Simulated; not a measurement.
Input and command of a calculation (plane waves; scalar-relativistic PAW potentials unless the input names others):

```yaml
crystal:
  lattice:
    - [0.0, 0.0, -4.0332246155]
    - [-3.7403769504, -2.1595076392, 0.0]
    - [0.0, 4.3190152784, 0.0]
  atoms:
    - { symbol: Co, position: [0.7499964839, 0.3333333333, 0.3333333333], spin: 1.86 }
    - { symbol: Co, position: [0.7499964839, 0.6666666667, 0.0], spin: 1.86 }
    - { symbol: Co, position: [0.7499964839, 0.0, 0.6666666667], spin: 1.86 }
    - { symbol: Co, position: [0.2500035161, 0.6666666667, 0.6666666667], spin: 1.86 }
    - { symbol: Co, position: [0.2500035161, 0.0, 0.3333333333], spin: 1.86 }
    - { symbol: Co, position: [0.2500035161, 0.3333333333, 1.0], spin: 1.86 }
basis:
  ecutwfc: 420
kpoints:
  mp_grid: { grid: [8, 9, 9] }
hamiltonian:
  xc: pbe
scf:
  occupations: { method: gaussian, width: 0.1 }
  mixing: { algorithm: broyden, beta: 1.5, ndim: 1, preconditioner: none }
  max_iter: 60
output:
  forces: true
  eigenvalues: true
  stress: true
magnetization:
  spin_polarized: true
relax:
  adjacent_minimum: "off"
  f_tol: 0.015
  max_steps: 60
  cell: { stress_tol: 0.15 }
```

```bash
dft run input.yaml --threads 1 --pin off --max-ram 2560MiB --backend cpu --events-out ev --progress --plain --runs-dir out
```

Task: What is wrong with this input?

Result: The program refuses it, because of mixing far too strong (scf.mixing: not typed → {"algorithm": "broyden", "beta": 1.5, "ndim": 1, "preconditioner": "none"}). Without that key it is accepted.

Abridged log:
```
Error: invalid value for `scf.mixing.beta`: must be finite and in (0, 1]; got 1.5
```